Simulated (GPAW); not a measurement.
# TaS2: relaxation of cell and atoms with SOGGA

TaS2:

```xyz
3
Lattice="3.3500 0.0000 0.0000 -1.6750 2.9012 0.0000 0.0000 0.0000 5.8600" Properties=species:S:1:pos:R:3 pbc="T T T"
Ta    0.0000    0.0000    0.0000
S     1.6750    0.9671    4.3950
S     0.0000    1.9341    1.4650
```

```json
{
  "Program": "GPAW 26.7.0",
  "Task": "relaxation of cell and atoms",
  "Functional": "SOGGA",
  "Potentials or basis": "PAW data sets generated in the run's folder for this functional",
  "Cutoff": "600 eV",
  "Basis": "pw",
  "k mesh": "7 × 7 × 4",
  "Occupations": "fermi-dirac, width 0.05 eV",
  "Spin": "no spin polarisation",
  "Maxiter": "150",
  "Optimizer": "BFGS",
  "Fmax": "0.02 eV/Å",
  "Max steps": "100",
  "Convergence": "density=1e-06 energy=1e-06 eigenstates=1e-10"
}
```

- Relaxed volume: 18.54 Å³/atom
- Relaxed cell: a = 3.315 Å, b = 3.315 Å, c = 5.844 Å, α = 90.00°, β = 90.00°, γ = 120.00°
- Space group after relaxing (to 0.05 Å): P-3m1 (No. 164)
- Energy gained by relaxing: 24.5 meV/atom
- Ionic steps: 13
- Pressure after relaxing: 0.0 GPa
- Band gap on the k mesh: none (metal or under the smearing width)

Step by step:
```csv
step,energy change (eV),largest force (eV/Å),pressure (GPa),volume (Å³)
1,0.0000,0.9995,4.44,56.95
2,-0.0349,0.6278,1.99,57.38
3,-0.0577,0.0968,-1.31,57.89
4,-0.0601,0.0482,-1.48,57.81
5,-0.0697,0.0921,-1.32,57.01
6,-0.0717,0.0468,-0.63,56.61
7,-0.0720,0.0190,-0.10,56.42
8,-0.0721,0.0270,-0.05,56.40
9,-0.0724,0.0651,0.22,56.19
10,-0.0728,0.0783,0.37,55.93
11,-0.0732,0.0546,0.31,55.64
12,-0.0734,0.0180,0.11,55.58
13,-0.0735,0.0008,0.01,55.61
```

Final structure:
```xyz
3
Lattice="3.3147 0.0000 0.0000 -1.6574 2.8706 0.0000 0.0000 0.0000 5.8445" Properties=species:S:1:pos:R:3 pbc="T T T"
Ta    0.0000    0.0000    0.0000
S     1.6574    0.9569    4.2994
S     0.0000    1.9137    1.5450
```

Levels at points of the mesh, in eV from the Fermi level:
```tsv
k point	band 11	band 12	band 13	band 14	band 15	band 16
(0.00, 0.00, 0.00)	-0.50	-0.50	-0.10	0.20	0.20	3.79
(0.00, 0.00, 0.50)	-0.70	-0.70	0.16	0.16	1.08	4.32
```

It took 5 min on 1 thread of Intel(R) Xeon(R) Platinum 8259CL CPU @ 2.50GHz (Skylake/Cascade Lake), with other jobs on the host, peak memory 0.34 GiB.

Caveat: the real-space grid changes only in steps as the cell moves. Spin-orbit coupling is left out, which matters for the levels of Ta.
